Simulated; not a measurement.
The system is CsAuBr3.

```
CELL_PARAMETERS angstrom
-3.87960 3.87960 5.65395
3.87960 -3.87960 5.65395
3.87960 3.87960 -5.65395
ATOMIC_POSITIONS crystal
Au 0.50000 0.50000 0.00000
Au 0.00000 0.00000 0.00000
Cs 0.25000 0.75000 0.50000
Cs 0.75000 0.25000 0.50000
Br 0.28780 0.28780 0.00000
Br 0.71220 0.71220 0.00000
Br 0.77800 0.22200 0.00000
Br 0.77800 0.77800 0.55600
Br 0.22200 0.77800 0.00000
Br 0.22200 0.22200 0.44400
```

Base run:

- Program: an electronic-structure code
- Functional: PBEsol
- Potentials or basis: built-in PAW
- Cutoff: 420 eV
- Density cutoff: 1680 eV
- k mesh: 5 × 5 × 5
- Occupations: fermi-dirac, width 0.05 eV
- Spin: no spin polarisation

Its results: band gap on the k mesh 0.95 eV, direct; pressure 0.5 GPa; largest force 0.501 eV/Å.

The run is repeated on the same cell with these changes: functional from PBEsol to r2SCAN; cutoff from 420 eV to 500 eV; density cutoff from 1680 eV to 2000 eV. What comes out?

Band gap on the k mesh 1.02 eV, direct; pressure 1.6 GPa; largest force 0.562 eV/Å.

Caveats: the k mesh misses the band edges, so the gap on the mesh is wider than the one along the path; spin-orbit coupling is left out, which moves the levels of the heavy elements; the PAW data sets come from PBE, with cores solved anew for the run's functional, which leaves a small shift of forces and pressure.

Not every run made on this cell is shown here.

Wall time of the runs with 10 atoms in the input: PBEsol band structure, 47 s on 4 threads of AMD EPYC 7R43 (Zen 3); r2SCAN band structure, 63 s on 4 threads of Arm Neoverse V2. Launch command: `dft run input.yaml --threads 4 --pin off --max-ram 11264MiB --backend cpu --events-out ev --progress --plain --runs-dir out`. Each time covers all that its run computed. The hosts were shared with other jobs. The program was a development build.
